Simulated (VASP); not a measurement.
# Si (I4/mmm) in VASP: single point with PBEsol+D3(BJ)

Aim: the single point of Si with PBEsol+D3(BJ).

Program: VASP 6.6.1. These are calculated values, not measurements. Logs are shortened: lines on timing, memory, paths and dates and some standing lists are left out, and cuts for length are marked.

## 1. The cell of the first run

The structure is tetragonal, space group I4/mmm (No. 139). The conventional cell has a = 3.597 Å, b = 3.597 Å, c = 7.161 Å, α = 90.00°, β = 90.00°, γ = 90.00°. Si (site symmetry 4/mmm) has 12 Si at 3.60 to 4.39 Å within 4.7 Å.

## 2. Single point, PBEsol+D3(BJ)

Input file INCAR:

```
  PREC = Accurate
  ENCUT = 500
  EDIFF = 1E-6
  ISMEAR = -1
  SIGMA = 0.15
  LREAL = False
  LASPH = True
  NELM = 120
  ALGO = Normal
  ISIF = 2
  LWAVE = False
  LCHARG = True
  GGA = PS
  IVDW = 12
  LELF = True
  LVHAR = True
  NBANDS = 8
  GGA_COMPAT = False
```

Input file KPOINTS:

```
Automatic mesh
0
Gamma
  9 9 9
```

Input file POSCAR:

```
Si
1.0
   -1.7983630000      1.7983630000      3.5806380000
    1.7983630000     -1.7983630000      3.5806380000
    1.7983630000      1.7983630000     -3.5806380000
Si
1
Direct
    0.0000000000      0.0000000000      0.0000000000
```

Potentials or basis: VASP PAW PBE potentials, release 64 (Si).

Started as:

```bash
cat potpaw_PBE.64/Si/POTCAR > POTCAR
mpirun -np 1 vasp_std > vasp.out
```

OUTCAR:

```text
PREC = Accurate
   ENCUT = 500
   EDIFF = 1E-6
   ISMEAR = -1
   LREAL = False
   LASPH = True
   NELM = 120
   ISIF = 2
   GGA = PS
   IVDW = 12
 IVDW          = 12

 ion  position               nearest neighbor table
   1  0.000  0.000  0.000-

  LATTYP: Found a body centered tetragonal cell.
 ALAT       =     3.5967260000
 C/A-ratio  =     1.9910540864

  Lattice vectors:

 A1 = (  -1.7983630000,   1.7983630000,   3.5806380000)
 A2 = (   1.7983630000,  -1.7983630000,   3.5806380000)
 A3 = (   1.7983630000,   1.7983630000,  -3.5806380000)

Analysis of symmetry for initial positions (statically):
=====================================================================
 Subroutine PRICEL returns:
 Original cell was already a primitive cell.

 Routine SETGRP: Setting up the symmetry group for a
 body centered tetragonal supercell.

 Subroutine GETGRP returns: Found 16 space group operations
 (whereof 16 operations were pure point group operations)
 out of a pool of 16 trial point group operations.

The static configuration has the point symmetry D_4h.

Analysis of symmetry for dynamics (positions and initial velocities):
=====================================================================
 Subroutine PRICEL returns:
 Original cell was already a primitive cell.

 Routine SETGRP: Setting up the symmetry group for a
 body centered tetragonal supercell.

 Subroutine GETGRP returns: Found 16 space group operations
 (whereof 16 operations were pure point group operations)
 out of a pool of 16 trial point group operations.

The dynamic configuration has the point symmetry D_4h.

 Subroutine INISYM returns: Found 16 space group operations
 (whereof 16 operations are pure point group operations),
 and found     1 'primitive' translations

----------------------------------------------------------------------------------------

                                     Primitive cell

  volume of cell :      46.3207

  direct lattice vectors                    reciprocal lattice vectors
    -1.798363000  1.798363000  3.580638000     0.000000000  0.278030631  0.139639919
     1.798363000 -1.798363000  3.580638000     0.278030631  0.000000000  0.139639919
     1.798363000  1.798363000 -3.580638000     0.278030631  0.278030631  0.000000000

  length of vectors
     4.391945747  4.391945747  4.391945747     0.311127528  0.311127528  0.393194689

  position of ions in fractional coordinates (direct lattice)
[... 77 lines left out ...]
   EDIFF  = 0.1E-05   stopping-criterion for ELM
   LREAL  =      F    real-space projection
   EDIFFG = 0.1E-04   stopping-criterion for IOM
   NSW    =      0    number of steps for IOM
   IBRION =     -1    ionic relax: 0-MD 1-quasi-New 2-CG
   NFREE  =      0    steps in history (QN), initial steepest desc. (CG)
   ISIF   =      2    stress and relaxation
   ISYM   =      2    0-nonsym 1-usesym 2-fastsym
   POTIM  = 0.5000    time-step for ionic-motion
   TEBEG  =    0.0;   TEEND  =   0.0 temperature during run
   PSTRESS=    0.0 pullay stress
   NELECT =       4.0000    total number of electrons
   NUPDOWN=      -1.0000    fix difference up-down
   EMIN   =  10.00;   EMAX   =-10.00  energy-range for DOS
   EFERMI =   0.00;   METHOD = LEGACY
   ISMEAR =    -1;   SIGMA  =   0.15  broadening in eV -4-tet -1-fermi 0-gaus
   EFERMI_NEDOS =   21; number of points for ismear=-14 and -15
   IALGO  =     38    algorithm
   IMIX   =      4    mixing-type and parameters
     AMIX     =   0.40;   BMIX     =  1.00
     AMIX_MAG =   1.60;   BMIX_MAG =  1.00
  volume/ion in A,a.u.               =      46.32       312.59
  Fermi-wavevector in a.u.,A,eV,Ry     =   0.723608  1.367420  7.124119  0.523608
  Thomas-Fermi vector in A             =   1.813867
   LORBIT       =      0    0 simple, 1 ext, 2 COOP (PROOUT), +10 PAW based schemes
   GGA     = PS    functional components
   LHFCALC =     F    Hartree Fock is set to
   AEXX    =    0.0000 exact exchange contribution
   IVDW    =    12    specifies the selected vdW correction
   LEPSILON=     F    determine dielectric tensor
   LRPA    =     F    only Hartree local field effects (RPA)
 non-spin polarized calculation
  energy-cutoff  :      500.00
  volume of cell :       46.32
 maximum number of plane-waves:      1209
   NGX = 15   NGY = 15   NGZ = 15

 number of electron       4.0000000 magnetization

 Free energy of the ion-electron system (eV)
  ---------------------------------------------------
  ext. energy  EPLUGINS =         0.00000000
  ---------------------------------------------------
  free energy    TOTEN  =        -2.83480742 eV

  energy without entropy =       -2.75321363  energy(sigma->0) =       -2.79401053

 E-fermi :   0.1902     XC(G=0):  -7.0623

 val. band max:        0.1724587284   @ k =  -0.2222  -0.2222   0.2222
 cond. band min:       0.2163753272   @ k =  -0.3333   0.3333   0.2222
 fundamental gap:      0.0439165987
 Fermi energy:         0.1902473389

 k-point     1 :       0.0000    0.0000    0.0000
  band No.  band energies     occupation
      1      -7.5517      2.00000
      2       2.0145      0.00001
      3       3.3439      0.00000
      4       3.3439      0.00000
      5       6.1301      0.00000
      6       7.8018      0.00000
      7       8.4911      0.00000
      8      10.0630      0.00000
[... 243 lines left out ...]
 k-point    24 :       0.4444    0.4444    0.0000
  band No.  band energies     occupation
      1      -5.0389      2.00000
      2      -0.7143      1.99520
      3       0.0991      1.29485
      4       1.4331      0.00050
      5       4.7824      0.00000
      6       5.9417      0.00000
      7      10.4843      0.00000
      8      10.8114      0.00000

 [... further k-points ...]

------------------------ aborting loop because EDIFF is reached ----------------------------------------

 Edisp (eV)   -0.24117

 E8    (eV) :    -0.1532

  FORCE on cell =-STRESS in cart. coord.  units (eV):
  Direction    XX          YY          ZZ          XY          YZ          ZX
  --------------------------------------------------------------------------------------
  -------------------------------------------------------------------------------------
  Total      -3.29464    -3.29464    -2.26858     0.00000     0.00000     0.00000
  in kB    -113.95753  -113.95753   -78.46756     0.00000     0.00000     0.00000
  external pressure =     -102.13 kB  Pullay stress =        0.00 kB

 VOLUME and BASIS-vectors are now :
 -----------------------------------------------------------------------------
  energy-cutoff  :      500.00
  volume of cell :       46.32
      direct lattice vectors                 reciprocal lattice vectors
    -1.798363000  1.798363000  3.580638000     0.000000000  0.278030631  0.139639919
     1.798363000 -1.798363000  3.580638000     0.278030631  0.000000000  0.139639919
     1.798363000  1.798363000 -3.580638000     0.278030631  0.278030631  0.000000000

 POSITION                                       TOTAL-FORCE (eV/Angst)
 -----------------------------------------------------------------------------------
      0.00000      0.00000      0.00000         0.000000      0.000000      0.000000
 -----------------------------------------------------------------------------------
    total drift:                                0.000000      0.000000      0.000000

  FREE ENERGIE OF THE ION-ELECTRON SYSTEM (eV)
  ---------------------------------------------------
  free  energy   TOTEN  =        -3.0759768825 eV

  energy  without entropy=       -2.9943830894  energy(sigma->0) =       -3.03517999
```

It took 12 s on 1 thread of Intel Xeon Platinum 8375C at 2.90GHz (Ice Lake), shared host; peak memory 0.18 GiB.

What came out:

* Free energy: -3.0760 eV
* Pressure: -10.2 GPa
* Band gap on the k mesh: zero (band 2 reaches 2.01 eV, above the bottom of band 3 at -0.62 eV)
* Dispersion energy per atom: -0.241 eV

Stress tensor (GPa, compression positive):
```
-11.40   0.00   0.00
  0.00 -11.40   0.00
  0.00   0.00  -7.85
```

Caveat: three body term missing; the PAW data sets were made with another functional, which shifts forces and pressure a little; pairwise dispersion overbinds metals, which lowers pressure and volume.
